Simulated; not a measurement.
**SCF settings study, NiS**

System: NiS, the coordinates of a database entry, unrelaxed (space group R3m); the cell holds 6 atoms. Forces or pressure are large there, so the entry is far from the computed equilibrium and may be faulty or of a sample under other conditions, or the chosen U doesn't suit it. Source: COD entry 8104265; it may be a high-temperature, high-pressure or metastable form.

```xyz
6
Lattice="4.7380 2.7355 1.0493 -4.7380 2.7355 1.0493 0.0000 -5.4710 1.0493" Properties=species:S:1:pos:R:3 pbc="T T T"
S     1.6773   -0.9684    1.8762
S     0.0000    1.9367    1.8762
S    -1.6773   -0.9684    1.8762
Ni   -1.2508    0.7222    0.2770
Ni    0.0000   -1.4443    0.2770
Ni    1.2508    0.7222    0.2770
```

Site labels below count the atoms in this order, from 1.

The calculation used DFT, PBE+U, PAW, plane waves, scalar-relativistic.

```json
{"Hubbard term (Dudarev form)": "U − J = 3.7 eV on Ni d, on Löwdin-orthonormalised all-electron atomic orbitals", "Plane-wave cutoff": "420 eV", "k-point mesh": "6×6×6 (Γ-centred)", "Occupations": "Fermi–Dirac smearing, 0.05 eV", "Spin": "collinear, starting moments Ni4 2.00, Ni5 2.00, Ni6 2.00 μB"}
```

The starting density is a sum of atomic densities. β is the mixing step of the charge; the magnetisation has a step of its own, which the program sets unless it is named.

A static U favours moments and orbital order; the result depends on U and need not be the measured state. Only one magnetic start was run, with no search, so the state need not be the lowest.

The run was started with:
```sh
dft run input.yaml --threads 2 --pin off --max-ram 5120MiB --backend cpu --events-out ev --progress --plain --runs-dir out
```

Machine: 2 threads of Arm Neoverse V2, on a shared host.

Each row changes the named settings. The search for lower states is off throughout, and rows that name a mixer don't switch to direct minimisation unless they say so. “A, then B” is a new run with the settings A changed by B. Counts include iterations that the program adds to test a close or to solve more bands, and some failed runs stop two short of their limit.

| settings | iteration limit | outcome | wall time (s) | result against the default run |
| --- | --- | --- | --- | --- |
| default SCF settings | default | converged in 23 iterations | 40 | reference |
| iteration limit 8 | 8 | not converged after 8 iterations | 12 | cut off early |
| iteration limit 8, then iteration limit raised to 200 | 200 | converged in 23 iterations | 33 | the same free energy |
| Anderson, β 0.8, history 4, no preconditioner | 80 | not converged after 80 iterations | 120 | slow |
| Anderson, β 0.8, history 4, no preconditioner, then Kerker preconditioner added | 80 | not converged after 80 iterations | 120 | slow |
| Anderson, β 0.8, history 4, no preconditioner, then mixing history raised to 8 | 80 | converged in 41 iterations | 63 | the same free energy |
| Anderson, β 0.8, history 4, no preconditioner, then iteration limit raised to 200 | 200 | converged in 122 iterations | 190 | the same free energy |
| density-residual threshold 1e-4 eV | default | converged in 22 iterations | 33 | the same free energy, the program's other tests kept it going past the loose threshold |
| Fermi–Dirac smearing, width 2.0 eV | 80 | converged in 13 iterations | 30 | free energy shifted by -3732 meV/atom, zero-width estimate shifted by -214 meV/atom, so these numbers say nothing of the material, forces change by up to 1.502 eV/Å, pressure 38.5 GPa against 1.2 |
| density-residual threshold 1e-3 eV | default | converged in 22 iterations | 34 | the same free energy, the program's other tests kept it going past the loose threshold |
| linear mixing, β 0.2, Kerker | 80 | not converged after 80 iterations | 55 | slow |
| linear mixing, β 0.2, Kerker, then iteration limit raised to 200 | 200 | not converged after 200 iterations | 170 | slow |
| linear mixing, β 0.2, Kerker, then mixing history raised to 8 | 80 | converged in 41 iterations | 54 | the same free energy |
| linear mixing, β 0.2, Kerker, then a switch to direct minimisation allowed after 20 iterations, with a limit of 80 | 80 | converged in 32 iterations | 120 | the same free energy |
| linear mixing, β 0.2, Kerker, then β lowered to 0.05 | 80 | not converged after 80 iterations | 54 | slow |
| Broyden, β 0.7, preconditioner Kerker scaled by the density of states | 80 | converged in 40 iterations | 57 | the same free energy |
| cutoff 520 eV | default | converged in 21 iterations | 33 | free energy shifted by -1.4 meV/atom, forces change by up to 0.001 eV/Å |
| Broyden, β 0.5, preconditioner local Kerker | 80 | converged in 38 iterations | 56 | the same free energy |
| Broyden, β 0.7, preconditioner Kerker | 80 | converged in 39 iterations | 58 | the same free energy |

With the default settings (MSR1 mixing, preconditioner Kerker) the run converges, non-magnetic, no gap on the k-mesh. At the default threshold and band count the same state takes 23 iterations at best (“default SCF settings”) and 122 at worst (“Anderson, β 0.8, history 4, no preconditioner, then iteration limit raised to 200”). 6 of 19 runs gave no result.
